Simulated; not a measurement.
## Electric field gradients in CsHgF3

```xyz
5
Lattice="4.5700 0.0000 0.0000 0.0000 4.5700 0.0000 0.0000 0.0000 4.5700" Properties=species:S:1:pos:R:3 pbc="T T T"
Cs    0.0000    0.0000    0.0000
Hg    2.2850    2.2850    2.2850
F     0.0000    2.2850    2.2850
F     2.2850    0.0000    2.2850
F     2.2850    2.2850    0.0000
```

Atoms are numbered in the order listed.

Conventional cell: a = 4.570 Å, b = 4.570 Å, c = 4.570 Å, α = 90.00°, β = 90.00°, γ = 90.00°. Cs (atom 1) has 12 F at 3.23 Å as nearest neighbours. Hg (atom 2) has 6 F at 2.29 Å as nearest neighbours. F (atom 3) has 2 Hg at 2.29 Å as nearest neighbours.

The cell is COD entry 1527533, as deposited and not checked against the literature; nothing was relaxed.

Methods: DFT, PBE, all-electron PAW with datasets made for the crystal, scalar-relativistic; DFT, PBE, PAW with the program's default frozen-core files, scalar-relativistic.

For the crystal-made all-electron datasets (AE datasets): a Γ-centred 5×5×5 k mesh, Fermi–Dirac smearing of 0.03 eV, cutoff 340 eV (chosen by the program for this cell), no spin polarisation. PAW takes a cutoff of 420 eV at this cell. The runs share mesh, smearing and spin set-up.

Spin–orbit coupling is left out, which moves gradients at and beside heavy atoms by some per cent and at worst by a factor of two.

Vzz is the principal value of largest size of the traceless field-gradient tensor, in 10²¹ V/m², and η = (Vxx − Vyy)/Vzz with |Vzz| ≥ |Vyy| ≥ |Vxx|.

```csv
site,site symmetry,"Vzz (η), AE datasets","Vzz (η), PAW"
Cs1,m-3m,0 (under 0.004),0 (under 0.004)
Hg2,m-3m,0 (under 0.004),0 (under 0.004)
F3,4/mm.m,12.66 (η = 0.00),12.71 (η = 0.00)
```

Two timed runs behind this (inputs of 5 atoms) needed 16 s of wall time each, on 2 threads (processor not recorded). The program was a development build.
